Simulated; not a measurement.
## CoTe, one cell by several methods

```yaml
crystal:
  lattice:
    - [3.88600, 0.00000, 0.00000]
    - [-1.94300, 3.36537, 0.00000]
    - [0.00000, 0.00000, 5.36000]
  atoms:
    - { symbol: Co, position: [0.00000, 0.00000, 0.00000] }
    - { symbol: Co, position: [0.00000, 0.00000, 0.50000] }
    - { symbol: Te, position: [0.33333, 0.66667, 0.25000] }
    - { symbol: Te, position: [0.66667, 0.33333, 0.75000] }
```

Atoms are numbered in the order listed.

The cell is COD entry 9008887, as deposited and not checked against the literature; nothing was relaxed. It differs from other determinations.

Spin–orbit coupling is left out, though it moves levels of the heavy atoms by tenths of an eV or more.

Methods: DFT, PBE, PAW with the program's default frozen-core files, scalar-relativistic; DFT, PBE, all-electron PAW with datasets made for the crystal, scalar-relativistic; DFT, PBE, all-electron LAPW, scalar-relativistic.

For PAW: a Γ-centred 11×11×7 k mesh, Fermi–Dirac smearing of 0.05 eV, cutoff 420 eV, spin-polarised from start moments Co1 2, Co2 2 μB (the moments died away, and the run ended non-magnetic). The crystal-made all-electron datasets (AE datasets) take a cutoff of 280 eV at this cell. LAPW targets a basis error of 1 meV/atom. The runs share mesh, smearing and spin set-up. Plane-wave (PAW) pressures include the program's estimate of the Pulay term.

Stress and pressure are positive in compression.

No spin–orbit coupling: at heavy atoms the gradients can be off by tens of per cent for that reason.

In a metal, gradients converge slowly with the k mesh: the values move by tens of per cent from one mesh to another, at times in sign, so only the comparison on one mesh counts.

Levels count from the Fermi level.

```json
{"quantity": "pressure (GPa)", "PAW": "0.23", "AE datasets": "0.22", "LAPW": "0.22"}
{"quantity": "stress xx (GPa)", "PAW": "0.91", "AE datasets": "0.90", "LAPW": "0.90"}
{"quantity": "stress zz (GPa)", "PAW": "-1.15", "AE datasets": "-1.15", "LAPW": "-1.15"}
{"quantity": "highest filled level at Γ (eV)", "PAW": "-0.721", "AE datasets": "-0.721", "LAPW": "-0.721"}
{"quantity": "lowest empty level at Γ (eV)", "PAW": "0.466", "AE datasets": "0.466", "LAPW": "0.466"}
{"quantity": "highest filled level at M (eV)", "PAW": "-0.155", "AE datasets": "-0.154", "LAPW": "-0.154"}
{"quantity": "lowest empty level at M (eV)", "PAW": "1.183", "AE datasets": "1.182", "LAPW": "1.182"}
{"quantity": "field gradient Vzz at Co1 (10²¹ V/m²)", "PAW": "?", "AE datasets": "1.17", "LAPW": "–"}
{"quantity": "field gradient Vzz at Te3 (10²¹ V/m²)", "PAW": "?", "AE datasets": "?", "LAPW": "–"}
```

(1) What belongs in the row "field gradient Vzz at Te3 (10²¹ V/m²)", column "AE datasets"?

(2) Give the missing entry: row "field gradient Vzz at Co1 (10²¹ V/m²)", column "PAW".

(3) What belongs in the row "field gradient Vzz at Te3 (10²¹ V/m²)", column "PAW"?

Results:

(1) 4.64.

(2) 1.03.

(3) 4.43.

Timing: 3 timed runs behind this (inputs of 4 atoms) needed 52 s to 3 min of wall time each, on one thread (processor not recorded). The program was a development build.
